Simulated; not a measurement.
Two states of Cs2CoF6

```
CELL_PARAMETERS angstrom
0.00000 4.48363 4.48363
4.48363 0.00000 4.48363
4.48363 4.48363 0.00000
ATOMIC_POSITIONS crystal
Cs 0.25000 0.25000 0.25000
Cs 0.75000 0.75000 0.75000
F 0.80500 0.19500 0.19500
F 0.19500 0.80500 0.19500
F 0.19500 0.80500 0.80500
F 0.80500 0.19500 0.80500
F 0.19500 0.19500 0.80500
F 0.80500 0.80500 0.19500
Co 0.00000 0.00000 0.00000
```

Level: PBE, with U_eff = 2.02 eV on Co d (all-electron-ortho-atomic projectors); 420 eV; 5×5×5 Γ-centred mesh; fermi-dirac occupations (width 0.0823 eV); the program, fixed geometry. The cell carries a charge of +1 e on a uniform background.

State A: Co9 up (collinear spin). State B: no moments (no spin polarisation).

Problem. Compare the two self-consistent states.

Solution. State A is lower by 89.8 meV an atom at zero smearing; in free energy at this smearing B lies +74.4 meV an atom from A.

```json
{"state": "A", "free energy (meV/atom)": "0.0", "largest moment in a small sphere (μB)": "1.36", "net moment (μB/cell)": "2.00", "gap on mesh (eV)": "0.55", "pressure (GPa)": "n/a", "largest force (eV/Å)": "0.70"}
{"state": "B", "free energy (meV/atom)": "74.4", "largest moment in a small sphere (μB)": "0.00", "net moment (μB/cell)": "0.00", "gap on mesh (eV)": "metal", "pressure (GPa)": "n/a", "largest force (eV/Å)": "0.80"}
```

Origin: a database entry at a rescaled volume. Caveats: the exchange-correlation potential is rough where the density is thin; the state breaks the symmetry of the cell; charged cell with a uniform background; gaps of Fe, Co and Ni magnets come out low on these datasets; the Fermi level lies in a narrow band between gaps, which spin or distortion may split.

Timing: of two timed runs behind this (inputs of 9 atoms), the shorter needed 27 s of wall time and the longer 2 min, on 2 threads (processor not recorded). The program was a development build.
